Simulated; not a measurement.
Debugging a single point of Rb₂LiGaF₆, space group Fm-3m (unnamed code's Python interface).

`scf.py`:
```python
'''SCF run for Rb2LiGaF6.'''

import dft as az
from ase.data import atomic_numbers
import numpy as np
import spglib

rb2ligaf6 = (
    az.Lattice.of((0.0, 4.165019, 4.165019), (4.165019, 0.0, 4.165019), (4.165019, 4.165019, 0.0))
    .atom('Rb', (0.25, 0.25, 0.25))
    .atom('Rb', (0.75, 0.75, 0.75))
    .atom('Li', (0.5, 0.5, 0.5))
    .atom('Ga', (0.0, 0.0, 0.0))
    .atom('F', (0.233795, 0.233795, 0.766205))
    .atom('F', (0.233795, 0.766205, 0.766205))
    .atom('F', (0.766205, 0.766205, 0.233795))
    .atom('F', (0.233795, 0.766205, 0.233795))
    .atom('F', (0.766205, 0.233795, 0.766205))
    .atom('F', (0.766205, 0.233795, 0.233795))
)

# functional, basis and sampling
model = (
    rb2ligaf6.calculation()
    .functional(az.Functional.PBE)
    .basis(21 * az.Ha)
    .kpoints(4, 4, 4)
    .occupations(az.OccupationsMethod.FIXED)
    .forces()
    .potential()
)
planned = model.session().plan(threads=1)
facts = planned.describe()
print('plan:', facts['n_bands'], 'bands,', len(facts['kpoints_frac']), 'k-points, plane waves', facts['n_pw_range'], 'grid', facts['fft_dense'])
res = planned.execute()
r = res.report()

print(f'free energy      {r["free_energy_ev"]:.5f} eV')
print(f'per atom         {r["free_energy_ev"] / len(res.lattice.sites):.5f} eV')
print(f'SCF iterations   {r["n_iterations"]}  (converged: {r["converged"]})')

spg_cell = (res.lattice.cell_ang, [s.position_frac for s in res.lattice.sites], [atomic_numbers[s.symbol] for s in res.lattice.sites])
# space group as spglib finds it
found = spglib.get_symmetry_dataset(spg_cell, symprec=1e-3)
print(found.international, found.number, 'point group', found.pointgroup)
for site, letter, group in zip(res.lattice.sites, found.wyckoffs, found.site_symmetry_symbols):
    print(f'  {site.symbol:2s} Wyckoff {letter}  site symmetry {group}')

# forces, one row an atom
print('forces (eV/A)')
for site, force in zip(res.lattice.sites, r['forces_ev_ang']):
    print(f'  {site.symbol:2s} {force[0]:9.4f} {force[1]:9.4f} {force[2]:9.4f}')

v = res.potential()
line = v.v_es_ev.mean(axis=(0, 1))
print('planar mean of the electrostatic potential along the third grid axis (eV):')
print(np.round(line[:: max(len(line) // 12, 1)], 3))
```

Output of `python scf.py`:
```text
plan: 48 bands, 8 k-points, plane waves [4456, 4520] grid [48, 48, 48]
Traceback (most recent call last):
  File "scf.py", line 36, in <module>
    r = res.report()
TypeError: 'dict' object is not callable
```

Find the fault and give the corrected script.

The fault: report is a dict, not a method. Mended:

```diff
--- before
+++ after
@@ -35,3 +35,3 @@
 res = planned.execute()
-r = res.report()
+r = res.report
```

With that change:

`python scf.py` gives:
```text
plan: 48 bands, 8 k-points, plane waves [4456, 4520] grid [48, 48, 48]
free energy      -15384.05736 eV
per atom         -1538.40574 eV
SCF iterations   7  (converged: True)
Fm-3m 225 point group m-3m
  Rb Wyckoff c  site symmetry -43m
  Rb Wyckoff c  site symmetry -43m
  Li Wyckoff b  site symmetry m-3m
  Ga Wyckoff a  site symmetry m-3m
  F  Wyckoff e  site symmetry 4m.m
  F  Wyckoff e  site symmetry 4m.m
  F  Wyckoff e  site symmetry 4m.m
  F  Wyckoff e  site symmetry 4m.m
  F  Wyckoff e  site symmetry 4m.m
  F  Wyckoff e  site symmetry 4m.m
forces (eV/A)
  Rb    0.0000   -0.0000    0.0000
  Rb   -0.0000    0.0000   -0.0000
  Li    0.0000   -0.0000    0.0000
  Ga   -0.0000   -0.0000   -0.0000
  F     0.0000   -0.0000   -0.0346
  F     0.0346    0.0000    0.0000
  F     0.0000   -0.0000    0.0346
  F     0.0000   -0.0346   -0.0000
  F     0.0000    0.0346    0.0000
  F    -0.0346   -0.0000    0.0000
planar mean of the electrostatic potential along the third grid axis (eV):
[ 5.423  4.869 -0.866 -3.904  1.71   6.467  6.66   6.467  1.71  -3.904
 -0.866  4.869]
```

Reading the output:
- Absolute energies stand on the zero of these potentials, so only differences at equal settings mean something.
- The structure comes from a database of computed cells and needn't be a stable or known phase.
- It ran for 5.8 s on 1 thread of Intel(R) Xeon(R) Platinum 8375C CPU @ 2.90GHz (Ice Lake), on a shared host, peak memory 0.56 GiB.

(A comment or docstring line of the script was reworded after the run, the code is as it ran; lines on the test bed's own set-up are left out of the output.)
